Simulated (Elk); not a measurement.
An Elk run on Ag with settings drawn from a wide range, so not all are converged; totals and levels move with the basis, and no second program has checked them. These are results of DFT, Wu-Cohen GGA, all-electron APW+lo, Dirac cores, scalar-relativistic bands in Elk 11.2.3 with local patches, not measurements. Elk's input is in atomic units.

Command: `OMP_NUM_THREADS=1 elk` The run took 72 s on 1 thread of Arm Neoverse V1, on a shared host, peak memory 0.09 GiB.

```
tasks
  0
  110
  115
  10
  21

xctype
  26

rgkmax
  7.5

gmaxvr
  12

lmaxapw
  10

lmaxo
  8

lmaxi
  2

nrmtscf
  2

nempty
  12

epspot
  1e-06

epsengy
  0.0001

maxscl
  60

swidth
  0.008

stype
  3

lradstp
  4

mixtype
  1

hmaxvr
  6

nxlo
  2

tforce
  .true.

sppath
  './'

avec
  5.48528119527 0.00000000000 0.00000000000
  -2.74264059762 4.75039286201 0.00000000000
  0.00000000000 0.00000000000 8.82522146785

atoms
  1
  'Ag.in'
  2
  0.333333333333 0.666666666667 0.250000000000   0.000 0.000 0.000
  0.666666666667 0.333333333333 0.750000000000   0.000 0.000 0.000

ngridk
  13 13 7

wplot
  120 100 1
  -0.55 0.3

plot1d
  9 30
  0.0000000000 0.0000000000 0.0000000000
  0.5000000000 0.0000000000 0.0000000000
  0.3333333333 0.3333333333 0.0000000000
  0.0000000000 0.0000000000 0.0000000000
  0.0000000000 0.0000000000 0.5000000000
  0.5000000000 0.0000000000 0.5000000000
  0.3333333333 0.3333333333 0.5000000000
  0.0000000000 0.0000000000 0.5000000000
  0.5000000000 0.0000000000 0.5000000000
```

Muffin-tin radii in the species files: Ag 2.52 bohr.

Structure from Materials Project entry mp-10597 (possibly hypothetical), not relaxed further. The listed cell was then made from it by scaling, straining or moving an atom.

Problem. What does the run give?

Solution. It converged; total energy -10633.2406 Ha, charge error 0.0006 e; sphere charges Ag1 45.80, Ag2 45.80 e; gap none; Ag1 core levels 1s 25309.6, 2s 3723.2, 2p1/2 3460.5, 2p3/2 3285.2, 3s 680.1, 3p1/2 575.5, 3p3/2 544.5, 3d3/2 359.1, 3d5/2 352.9 eV below the Fermi level; 23 SCF iterations.
